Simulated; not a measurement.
## YAlGe under pressure: fit and missing row

YAlGe, Cmcm, a = 4.024 Å, b = 10.321 Å, c = 5.726 Å. The structure is a COD entry; whether it is the stable form wasn't checked. The program: PBEsol, PAW, 420 eV, Γ-centred 10×10×6 mesh on 6 atoms, Gaussian smearing 0.10 eV; no spin polarisation. Cell and atoms are relaxed at each pressure, and no other structure is tried, so the rows at high pressure may lie past a change of phase.

| V (Å³/atom) | P (GPa) |
| --- | --- |
| 15.250 | 40.00 |
| 16.863 | 20.02 |
| 18.055 | 10.00 |
| ? | 5.00 |
| 19.390 | 2.00 |
| 19.814 | 0.00 |
| 20.292 | -2.00 |

Q: Take V0 = 19.814 Å³/atom, fit the third-order Birch–Murnaghan form to the other rows, and predict the missing volume.

A: With the Eulerian strain f = ½[(V0/V)^(2/3) − 1] and y = P/[3f(1 + 2f)^(5/2)], the form is the line y = B0 + 1.5 B0 (B0′ − 4) f. Rows (f, y): 0.09535, 90.4; 0.05675, 89.9; 0.03197, 89.3; 0.00726, 88.6; -0.00788, 88.0. Means f = 0.03669, y = 89.240; Σ(Δf)² = 0.006718, ΣΔfΔy = 0.1551; the slope is their ratio. y = 88.39 + 23.09 f GPa, so B0 = 88.4 GPa and B0′ = 4 + 2 × (23.09)/(3 × 88.39) = 4.17. P = 5.00 GPa is met at f = 0.01725 (y = 88.79), so V = V0 (1 + 2f)^(−3/2) = 18.831 Å³/atom. The run gave 18.832 Å³/atom, so the fit is 0.001 Å³/atom too low, within the rms miss on the fitted rows (0.003 Å³/atom).

The mesh isn't the same in all rows (10×10×6, 10×10×8).

Time and hardware: 7 of the runs behind this (inputs of 6 atoms) took 50 s to 3.1 min of wall time each (median 56 s), on one thread of Arm Neoverse V1 or Intel Xeon 6975P-C (Granite Rapids). For example: PBEsol cell relaxation, 3.1 min. The hosts were shared, so the times are rough. The program was a development build.
